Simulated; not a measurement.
# In (I4/mmm): a series of runs, part 2 of 2

The steps go on from the part before.

## Step 3: Single point, r2SCAN+D3(BJ)+ATM, 24.57 Å³/atom (volume scaled by 0.94)

Input file input.yaml:

```yaml
crystal:
  lattice:
    - [-1.5922878321, 1.5922878321, 2.4232021571]
    - [1.5922878321, -1.5922878321, 2.4232021571]
    - [1.5922878321, 1.5922878321, -2.4232021571]
  atoms:
    - { symbol: In, position: [0.0, 0.0, 0.0] }
kpoints:
  mp_grid: { grid: [11, 11, 11] }
scf:
  occupations: { method: tetrahedron }
hamiltonian:
  xc: r2scan
  dispersion: d3bjatm
  pseudopotentials: { kind: all_electron, lapw: { basis_error: 0.002 } }
output:
  forces: true
  stress: true
  eigenvalues: true
```

Potentials or basis: all-electron LAPW, scalar-relativistic.

Launch:

```bash
$ dft run input.yaml --threads 1 --pin off --max-ram 2560MiB --backend cpu --events-out ev --progress --plain --runs-dir out
```

Wall time 8.8 s (1 thread of Arm Neoverse V1, shared host); peak memory 0.29 GiB.

It converged, with:

```
Free energy            : -160068.4464 eV
Pressure               : 2.6 GPa
Band gap on the k mesh : none (metal or under the smearing width)
```

Caveat: pairwise dispersion overbinds metals, which lowers pressure and volume; with tetrahedron occupations forces and stress needn't match the slope of the energy.

## Step 4: Single point, r2SCAN+D3(BJ)+ATM, 25.10 Å³/atom (volume scaled by 0.96)

Edit input.yaml of step 3 so:

```diff
@@ -2,5 +2,5 @@
   lattice:
-    - [-1.5922878321, 1.5922878321, 2.4232021571]
-    - [1.5922878321, -1.5922878321, 2.4232021571]
-    - [1.5922878321, 1.5922878321, -2.4232021571]
+    - [-1.6035014962, 1.6035014962, 2.4402675233]
+    - [1.6035014962, -1.6035014962, 2.4402675233]
+    - [1.6035014962, 1.6035014962, -2.4402675233]
   atoms:
```

Launch:

```bash
$ dft run input.yaml --threads 1 --pin off --max-ram 2560MiB --backend cpu --events-out ev --progress --plain --runs-dir out
```

Wall time 8.4 s (1 thread of Arm Neoverse V1, shared host); peak memory 0.29 GiB.

It converged, with:

```yaml
Free_energy: -160068.4521 eV
Pressure: 1.4 GPa
Band_gap_on_the_k_mesh: none (metal or under the smearing width)
```

Caveat: pairwise dispersion overbinds metals, which lowers pressure and volume; with tetrahedron occupations forces and stress needn't match the slope of the energy.

## Step 5: Single point, r2SCAN+D3(BJ)+ATM, 25.62 Å³/atom (volume scaled by 0.98)

Edit input.yaml of step 4 so:

```diff
@@ -2,5 +2,5 @@
   lattice:
-    - [-1.6035014962, 1.6035014962, 2.4402675233]
-    - [1.6035014962, -1.6035014962, 2.4402675233]
-    - [1.6035014962, 1.6035014962, -2.4402675233]
+    - [-1.6145604767, 1.6145604767, 2.4570974863]
+    - [1.6145604767, -1.6145604767, 2.4570974863]
+    - [1.6145604767, 1.6145604767, -2.4570974863]
   atoms:
```

Launch:

```bash
$ dft run input.yaml --threads 1 --pin off --max-ram 2560MiB --backend cpu --events-out ev --progress --plain --runs-dir out
```

It took 8.7 s on 1 thread of Arm Neoverse V1, shared host; peak memory 0.3 GiB.

Results (log left out):

```
Free energy            : -160068.4543 eV
Pressure               : 0.4 GPa
Band gap on the k mesh : none (metal or under the smearing width)
```

Caveat: pairwise dispersion overbinds metals, which lowers pressure and volume; with tetrahedron occupations forces and stress needn't match the slope of the energy.

## Step 6: Single point, r2SCAN+D3(BJ)+ATM, 26.14 Å³/atom

Edit input.yaml of step 5 so:

```diff
@@ -2,5 +2,5 @@
   lattice:
-    - [-1.6145604767, 1.6145604767, 2.4570974863]
-    - [1.6145604767, -1.6145604767, 2.4570974863]
-    - [1.6145604767, 1.6145604767, -2.4570974863]
+    - [-1.62547, 1.62547, 2.4737]
+    - [1.62547, -1.62547, 2.4737]
+    - [1.62547, 1.62547, -2.4737]
   atoms:
```

Potentials or basis: all-electron LAPW, scalar-relativistic.

Launch:

```bash
$ dft run input.yaml --threads 1 --pin off --max-ram 2560MiB --backend cpu --events-out ev --progress --plain --runs-dir out
```

It took 8.4 s on 1 thread of Arm Neoverse V1, shared host; peak memory 0.29 GiB.

It converged, with:

```
Free energy            : -160068.4533 eV
Pressure               : -0.5 GPa
Band gap on the k mesh : none (metal or under the smearing width)
```

Caveat: pairwise dispersion overbinds metals, which lowers pressure and volume; with tetrahedron occupations forces and stress needn't match the slope of the energy.

## Step 7: Single point, r2SCAN+D3(BJ)+ATM, 26.67 Å³/atom (volume scaled by 1.02)

Edit input.yaml of step 6 so:

```diff
@@ -2,5 +2,5 @@
   lattice:
-    - [-1.62547, 1.62547, 2.4737]
-    - [1.62547, -1.62547, 2.4737]
-    - [1.62547, 1.62547, -2.4737]
+    - [-1.6362350157, 1.6362350157, 2.4900825966]
+    - [1.6362350157, -1.6362350157, 2.4900825966]
+    - [1.6362350157, 1.6362350157, -2.4900825966]
   atoms:
```

Launch:

```bash
$ dft run input.yaml --threads 1 --pin off --max-ram 2560MiB --backend cpu --events-out ev --progress --plain --runs-dir out
```

It took 7.9 s on 1 thread of Arm Neoverse V1, shared host; peak memory 0.29 GiB.

The run converged. Its results:

- Free energy: -160068.4495 eV
- Pressure: -1.3 GPa
- Band gap on the k mesh: none (metal or under the smearing width)

Caveat: pairwise dispersion overbinds metals, which lowers pressure and volume; with tetrahedron occupations forces and stress needn't match the slope of the energy.

## Step 8: Single point, r2SCAN+D3(BJ)+ATM, 27.19 Å³/atom (volume scaled by 1.04)

Edit input.yaml of step 7 so:

```diff
@@ -2,5 +2,5 @@
   lattice:
-    - [-1.6362350157, 1.6362350157, 2.4900825966]
-    - [1.6362350157, -1.6362350157, 2.4900825966]
-    - [1.6362350157, 1.6362350157, -2.4900825966]
+    - [-1.6468602161, 1.6468602161, 2.5062524172]
+    - [1.6468602161, -1.6468602161, 2.5062524172]
+    - [1.6468602161, 1.6468602161, -2.5062524172]
   atoms:
```

Launch:

```bash
$ dft run input.yaml --threads 1 --pin off --max-ram 2560MiB --backend cpu --events-out ev --progress --plain --runs-dir out
```

Run time: 7.9 s. Hardware: 1 thread of Arm Neoverse V1, shared host; peak memory 0.29 GiB.

The run converged. Its results:

```yaml
Free_energy: -160068.4433 eV
Pressure: -2.0 GPa
Band_gap_on_the_k_mesh: none (metal or under the smearing width)
```

Caveat: pairwise dispersion overbinds metals, which lowers pressure and volume; with tetrahedron occupations forces and stress needn't match the slope of the energy.

## Step 9: Single point, r2SCAN+D3(BJ)+ATM, 27.71 Å³/atom (volume scaled by 1.06)

Edit input.yaml of step 8 so:

```diff
@@ -2,5 +2,5 @@
   lattice:
-    - [-1.6468602161, 1.6468602161, 2.5062524172]
-    - [1.6468602161, -1.6468602161, 2.5062524172]
-    - [1.6468602161, 1.6468602161, -2.5062524172]
+    - [-1.6573500545, 1.6573500545, 2.5222162388]
+    - [1.6573500545, -1.6573500545, 2.5222162388]
+    - [1.6573500545, 1.6573500545, -2.5222162388]
   atoms:
```

Potentials or basis: all-electron LAPW, scalar-relativistic.

Launch:

```bash
$ dft run input.yaml --threads 1 --pin off --max-ram 2560MiB --backend cpu --events-out ev --progress --plain --runs-dir out
```

Run time: 7.8 s. Hardware: 1 thread of Arm Neoverse V1, shared host; peak memory 0.29 GiB.

It converged, with:

* Free energy: -160068.4354 eV
* Pressure: -2.6 GPa
* Band gap on the k mesh: none (metal or under the smearing width)

Caveat: pairwise dispersion overbinds metals, which lowers pressure and volume; with tetrahedron occupations forces and stress needn't match the slope of the energy.

## Step 10: Equation of state, r2SCAN+D3(BJ)+ATM

This step only gathers the single runs of the series.

Results:

- Equilibrium volume: 25.70 Å³/atom
- Bulk modulus at fixed shape and positions: 47 GPa
- Pressure derivative of the bulk modulus: 6.6 (rough: it moves with the points fitted)

Energy against volume, from the lowest point:
| volume (Å³/atom) | energy (meV/atom) |
| --- | --- |
| 24.575 | 7.91 |
| 25.098 | 2.21 |
| 25.621 | 0.00 |
| 26.144 | 0.98 |
| 26.666 | 4.81 |
| 27.189 | 11.03 |
| 27.712 | 18.92 |

Caveat: the cell was scaled at fixed shape and fractional positions, which overstates the stiffness of a crystal with free parameters, most of all of layers and chains; with tetrahedron occupations forces and stress needn't match the slope of the energy.

## Step 11: For comparison

An earlier run on the cell as given: functional PBE; potentials or basis all-electron LAPW, scalar-relativistic; cutoff 179 eV (chosen from the basis error); basis error allowed 0.001 eV/atom; k mesh 11 × 11 × 11; occupations fermi-dirac, width 0.05 eV; no spin polarisation.

* Pressure: 2.0 GPa
* Band gap on the k mesh: none (metal or under the smearing width)
